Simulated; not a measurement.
**Calculated with an electronic-structure code: Ag3SI, relaxation**

Launch command:

```bash
dft run input.yaml --threads 1 --pin off --max-ram 2560MiB --backend cpu --events-out ev --progress --plain --runs-dir out
```

The input file (plane waves):

```yaml
crystal:
  lattice:
    - [4.946372, 0.0, 0.0]
    - [0.0, 4.946372, 0.0]
    - [0.0, 0.0, 4.946372]
  atoms:
    - { symbol: Ag, position: [0.5, 0.5, 0.0] }
    - { symbol: Ag, position: [0.0, 0.5, 0.5] }
    - { symbol: Ag, position: [0.5, 0.0, 0.5] }
    - { symbol: S, position: [0.5, 0.5, 0.5] }
    - { symbol: I, position: [0.0, 0.0, 0.0] }
  symmetry: { tolerance: 0.0003 }
kpoints:
  mp_grid: { grid: [4, 4, 4], shift: [0, 0, 0] }
magnetization:
  spin_polarized: false
scf:
  occupations: { method: fermi_dirac }
  lower_state_search: standard
hamiltonian:
  pseudopotentials: { kind: paw }
  xc: r2scan
basis:
  ecutwfc: 500
output:
  forces: true
  stress: true
  eigenvalues: true
relax:
  max_steps: 40
  cell: {}
```

Origin of the cell: a database entry, scaled a little.

The smearing width isn't typed, so it takes its default of 0.1 eV.

Output (shortened):

```
Pseudopotentials: kind: paw
Pseudopotential: Ag, paw, valence charge 19, recommended cutoff 500 eV (meta_gga), Ag.paw
Pseudopotential: S, paw, valence charge 6, recommended cutoff 500 eV (meta_gga), S.paw
Pseudopotential: I, paw, valence charge 17, recommended cutoff 500 eV (meta_gga), I.paw
Functional definition: r2SCAN
  exchange = r2scan_x(k0 = k0, k1 = k1, a1 = a1)
  correlation = r2scan_c
Crystal: 5 atoms, lattice volume = 121.021 Å³
Basis set: ecut = 500 eV, 3071 PW (Γ), exchange–correlation on 160×160×160 points (64 copies of the dense FFT grid, shifted against one another)
Bands: 48, of which v1, the nominal top of the filled ones, is band 40 counted from 1 (39 counted from 0)
Symmetry: 48 space group operations
[… 11 lines left out …]
Initial density: superposition of atomic densities (neutral atoms: chi_scale 0, normalization atom), corrected by the library's trained network
Functional: x = r2scan, c = r2scan; τ floored in thin density (d = 2e-4 eV/Å³)
SCF iter   1: F=-31246.288283 eV  HF=-31246.318364 eV  Δρ=8.00e-3  dr2=6.81e-2  dr2_τ=1.81e-2  defer=2
SCF iter   2: F=-31246.314784 eV  HF=-31246.315285 eV  Δρ=3.93e-3  dr2=1.07e-2  dr2_τ=1.93e-3  defer=4
SCF iter   3: F=-31246.315727 eV  HF=-31246.316012 eV  Δρ=1.48e-3  dr2=2.24e-3  dr2_τ=8.88e-5  defer=4
SCF iter   4: F=-31246.316096 eV  HF=-31246.316088 eV  Δρ=2.76e-4  dr2=7.44e-5  dr2_τ=6.77e-6  defer=4
SCF iter   5: F=-31246.316096 eV  HF=-31246.316093 eV  Δρ=7.60e-5  dr2=5.49e-6  dr2_τ=3.81e-7  defer=4
SCF iter   6: F=-31246.316097 eV  HF=-31246.316097 eV  Δρ=1.38e-5  dr2=2.30e-7  dr2_τ=1.37e-8  defer=4
SCF iter   7: F=-31246.316097 eV  HF=-31246.316097 eV  Δρ=2.49e-6  dr2=7.14e-9  dr2_τ=3.24e-10
relax step   1: F+E_penalty+E_count = -31246.316097 eV  Δ(F+E_penalty+E_count) = +0.000e0 eV  max|allowed force component| = 0.0 eV/Å  Δτ_max = 0.0000 Å  P = +0.441 GPa  Ω = 121.021 Å³  (7 SC […]
relax step   2: F+E_penalty+E_count = -31246.317207 eV  Δ(F+E_penalty+E_count) = -1.110e-3 eV  max|allowed force component| = 0.0 eV/Å  Δτ_max = 0.0000 Å  P = +0.060 GPa  Ω = 121.897 Å³  ener […]
relax step   3: F+E_penalty+E_count = -31246.317193 eV  Δ(F+E_penalty+E_count) = +1.378e-5 eV  max|allowed force component| = 0.0 eV/Å  Δτ_max = 0.0000 Å  P = +0.000 GPa  Ω = 122.036 Å³  ener […]
relax step   4: F+E_penalty+E_count = -31246.317452 eV  Δ(F+E_penalty+E_count) = -2.587e-4 eV  max|allowed force component| = 0.0 eV/Å  Δτ_max = 0.0000 Å  P = +0.003 GPa  Ω = 122.036 Å³  stress off target by 2.69e-3 GPa […]
SCF 1 converged in 7 iterations: F = -31246.317452 eV  dr2 = 6.87e-9
SCF converged after 5 iterations
Free energy (F): -31246.317452 eV
Harris-Foulkes:  -31246.317452 eV  (|F-HF|=1.46e-11)
Internal energy: -31246.317071 eV  (E = F + TS)
E sigma→0 (E₀):  -31246.317262 eV
Entropy (-TS):   -0.000381 eV (-0.076 meV/atom)
Fermi energy:    10.021798 eV
--- Per-component energies (eV) ---
  E_band       = -1458.167293
  E_kinetic    = 1880.971437
  E_local      = -10639.116093  (includes V_loc(G=0)·N_el)
  E_nonlocal   = 189.336196
  E_hartree    = 4891.661081
  E_xc         = -743.651898
  E_vxc        = -1016.449591  (∫ρ·V_xc dr)
  E_paw        = -17222.386276  (= ΣΔE_a)
  E_vpaw       = -1725.148627  (= ΣTr[D̂ρ^β])
  E_aug_tail   = 0.000143  (compensation charges beyond the density's cutoff)
  E_vtau       = 68.916624  (kinetic-family band-sum trace: ∫τ·v_τ [+ j·A + Jᵃ·Aᵃ] dr)
  E_ewald      = -9601.567014
  E_core_change = -1.564646  (= ΣΔE_core)
  E_smearing   = -0.000381  (= −TS)
  Σ components = -31246.317452   (vs F -31246.317452, Δ=0.00e0)
--- Forces (eV/Å), atoms counted from 1 ---
  atom   1  Ag     0.000000    -0.000000     0.000000
  atom   2  Ag     0.000000     0.000000     0.000000
  atom   3  Ag     0.000000     0.000000     0.000000
  atom   4  S      0.000000     0.000000     0.000000
  atom   5  I     -0.000000     0.000000    -0.000000
  max |Σ_I F_I| component: 0.0 eV/Å
--- Stress (GPa, compression-positive) ---
        0.002695       0.000000      -0.000000
        0.000000       0.002695      -0.000000
       -0.000000      -0.000000       0.002695
  P = ⅓ Tr σ = 0.0027 GPa (0.027 kbar)
--- Relaxed structure (3 steps of the walk, 3 accepted, 1 SCFs on fresh bases) ---
  F+E_penalty+E_count = -31246.317452 eV   max|allowed force component| = 0.0 eV/Å   (the final SCF, on the basis selected at the relaxed cell)
  cell:  # Å, volume = 122.0361 Å³
    - [4.960165, 0.0, 0.0]
    - [0.0, 4.960165, 0.0]
    - [0.0, 0.0, 4.960165]
  atoms:
    - { symbol: Ag, position: [0.500000, 0.500000, 0.0] }
    - { symbol: Ag, position: [0.0, 0.500000, 0.500000] }
    - { symbol: Ag, position: [0.500000, 0.0, 0.500000] }
    - { symbol: S, position: [0.500000, 0.500000, 0.500000] }
    - { symbol: I, position: [0.0, 0.0, 0.0] }
```

Caveats: no spin-orbit coupling, though heavy elements are present; the end state was compared with a single point and may differ; the relaxation held the start's symmetry, so the end may be a saddle point.

Time: 35 s of wall time on 1 CPU thread(s) of a shared host, from the program's own first density.
